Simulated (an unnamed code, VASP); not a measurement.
# Two plane-wave programs on BaO2

```
CELL_PARAMETERS angstrom
-1.87511 1.87511 3.34349
1.87511 -1.87511 3.34349
1.87511 1.87511 -3.34349
ATOMIC_POSITIONS crystal
Ba 0.00000 0.00000 0.00000
O 0.60930 0.60930 0.00000
O 0.39070 0.39070 0.00000
```

Change from the starting cell: volume scaled by 0.96.

Alike in both runs: task single point; functional PBEsol; k mesh 10 × 10 × 10; occupations fermi-dirac, width 0.05 eV; no spin polarisation.

|  | VASP | unnamed code |
| --- | --- | --- |
| version | VASP 6.6.1 | unnamed code |
| potentials or method | VASP PAW PBE potentials, release 64 (Ba_sv, O) | unnamed-code PAW |
| plane-wave cutoff (eV) | 520 | 420 |
| valence electrons in the cell | 22 | 22 |

VASP gave:

* gap on the k mesh at the Fermi level (eV): 1.91
* least direct gap on the mesh (eV): 1.91
* pressure (GPa): 4.7
* largest component of the traceless stress (GPa): 1.29
* rms of the force components (eV/Å): 0.172

**Question.** Estimate the unnamed code's values.

**Answer.** gap on the k mesh at the Fermi level (eV): 2.03; least direct gap on the mesh (eV): 2.03; pressure (GPa): 2.0; largest component of the traceless stress (GPa): 0.52; rms of the force components (eV/Å): 0.050.

Atom by atom the forces differ by 0.122 eV/Å (rms over components).

Caveats: spin-orbit coupling is left out, which moves the levels of the heavy elements; the PAW data sets were made with another functional, which shifts forces and pressure a little (VASP); the pressure holds a Pulay correction of +0.6 GPa for the finite cutoff (unnamed code); the PAW data sets come from PBE, with cores solved anew for the run's functional, which leaves a small shift of forces and pressure (unnamed code). A k mesh can miss the band edges.

How long it took:

|  | VASP | unnamed code |
| --- | --- | --- |
| wall time | not given | 2.3 s |
| run on | 1 core | 2 threads |
| processor | Intel Xeon Platinum 8488C (Sapphire Rapids) | AMD EPYC 7R43 (Zen 3) |
| launch command | `mpirun -np 1 vasp_std > vasp.out` | `dft run input.yaml --threads 2 --pin off --max-ram 5632MiB --backend cpu --events-out ev --progress --plain --runs-dir out` |

Each run was timed once on a shared host, so it is rough. A run may also have computed things that aren't shown. The unnamed code was a development build.
